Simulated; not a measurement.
input.yaml

```yaml
crystal:
  lattice:
    - [0.0, 2.9762575, 2.9762575]
    - [2.9762575, 0.0, 2.9762575]
    - [2.9762575, 2.9762575, 0.0]
  atoms:
    - { symbol: "Y", position: [0.0, 0.0, 0.0] }
    - { symbol: Se, position: [0.5, 0.5, 0.5] }
basis:
  ecutwfc: 420
kpoints:
  mp_grid: { grid: [12, 12, 12] }
hamiltonian:
  xc: lda
scf:
  occupations: { method: gaussian, width: 0.1 }
output:
  forces: true
  stress: true
  eigenvalues: true
```

It can be run as
```bash
dft run input.yaml --threads 1 --pin off --backend cpu --events-out ev --progress --plain --runs-dir out  # memory cap (--max-ram) not shown
```

Theory: DFT LDA, scalar-relativistic, plane waves, PAW.

From the run's log, abridged (iterations and final results):

```
SCF iter   1: F=—  HF=-9132.361760 eV  |F-HF|=—  |Δ(HF+E_count)|=         —  Δρ=4.74e-3  dr2=3.92e-3  ethr=1.77e-3  ⟨swp⟩=5.9  Hψ=5831  notcnv=0
SCF iter   2: F=—  HF=-9132.359806 eV  |F-HF|=—  |Δ(HF+E_count)|=   1.95e-3  Δρ=2.65e-3  dr2=1.54e-3  ethr=1.45e-5  ⟨swp⟩=2.6  Hψ=2562  notcnv=0
SCF iter   3: F=—  HF=-9132.359557 eV  |F-HF|=—  |Δ(HF+E_count)|=   2.49e-4  Δρ=4.30e-4  dr2=6.81e-5  ethr=5.70e-6  ⟨swp⟩=2.7  Hψ=2146  notcnv=0
SCF iter   4: F=—  HF=-9132.359551 eV  |F-HF|=—  |Δ(HF+E_count)|=   6.17e-6  Δρ=1.17e-4  dr2=1.11e-5  ethr=2.52e-7  ⟨swp⟩=2.0  Hψ=2218  notcnv=0
SCF iter   5: F=—  HF=-9132.359544 eV  |F-HF|=—  |Δ(HF+E_count)|=   6.94e-6  Δρ=5.50e-5  dr2=1.29e-6  ethr=4.12e-8  ⟨swp⟩=2.0  Hψ=2262  notcnv=0
SCF iter   6: F=—  HF=-9132.359543 eV  |F-HF|=—  |Δ(HF+E_count)|=   5.16e-7  Δρ=1.28e-5  dr2=1.30e-7  ethr=4.78e-9  ⟨swp⟩=2.0  Hψ=2258  notcnv=0
SCF iter   7: F=-9132.359543 eV  HF=-9132.359543 eV  |F-HF|=1.69e-9  |Δ(HF+E_count)|=   2.12e-8  Δρ=2.88e-6  dr2=6.48e-9  ethr=3.70e-10  ⟨swp⟩=4.8  Hψ=3940  notcnv=0
SCF 1 converged in 7 iterations: F = -9132.359543 eV  dr2 = 6.48e-9
SCF converged after 7 iterations
Free energy (F): -9132.359543 eV
Harris-Foulkes:  -9132.359543 eV  (|F-HF|=1.69e-9)
Internal energy: -9132.355508 eV  (E = F + TS)
E sigma→0 (E₀):  -9132.357525 eV
Entropy (-TS):   -0.004035 eV (-2.018 meV/atom)
Fermi energy:    11.034273 eV
--- Per-component energies (eV) ---
  E_band       = -481.665044
  E_kinetic    = 423.968558
  E_local      = -3053.659374  (includes V_loc(G=0)·N_el)
  E_nonlocal   = -535.766181
  E_hartree    = 1412.225979
  E_xc         = -275.679990
  E_vxc        = -297.595901  (∫ρ·V_xc dr)
  E_paw        = -4551.340522  (= ΣΔE_a)
  E_vpaw       = 156.938409  (= ΣTr[D̂ρ^β])
  E_aug_tail   = -0.000622  (compensation charges beyond the density's cutoff)
  E_ewald      = -2554.650303
  E_core_change = 2.546948  (= ΣΔE_core)
  E_smearing   = -0.004035  (= −TS)
--- Forces (eV/Å), atoms counted from 1 ---
  atom   1  Y      0.00000000     0.00000000     0.00000000
  atom   2  Se     0.00000000     0.00000000     0.00000000
--- Stress (GPa, compression-positive) ---
      -10.508390       0.000000       0.000000
        0.000000     -10.508390       0.000000
        0.000000       0.000000     -10.508390
  P = ⅓ Tr σ = -10.5084 GPa (-105.084 kbar)
--- Band table (eV; the first three rows and the last of 72) ---
  k-point 0: bands = ["-38.0766", "-38.0766", "-38.0679", "-38.0679", "-38.0679", "-32.8299", "-12.8117", "-12.8117", "-12.8117", "-3.7816", "8.0228", "8.0228", "8.0228", "10.8681", "10.8681", "10.8681", "10.9590", "11.5200"]
  k-point 1: bands = ["-38.0767", "-38.0767", "-38.0679", "-38.0679", "-38.0679", "-32.8293", "-12.8237", "-12.8125", "-12.8125", "-3.7347", "7.5857", "7.8499", "7.8499", "10.8950", "10.9808", "10.9808", "11.4489", "11.7860"]
  k-point 2: bands = ["-38.0767", "-38.0767", "-38.0679", "-38.0679", "-38.0679", "-32.8277", "-12.8563", "-12.8148", "-12.8148", "-3.6038", "6.7406", "7.4680", "7.4680", "10.9639", "11.2695", "11.2695", "12.4768", "12.4821"]
  k-point 71: bands = ["-38.0769", "-38.0766", "-38.0678", "-38.0678", "-38.0677", "-32.8178", "-12.9010", "-12.9010", "-12.8724", "-3.1577", "6.1456", "6.1902", "6.1902", "11.7409", "11.7409", "12.8693", "13.3267", "13.7114"]
```

The calculation finished and met its thresholds.

Spin polarisation was left out, and a magnetic state may lie lower.

The LDA single point behind this (2 atoms in its input) took 5.5 s of wall time on one thread (processor not recorded). The program was a development build.
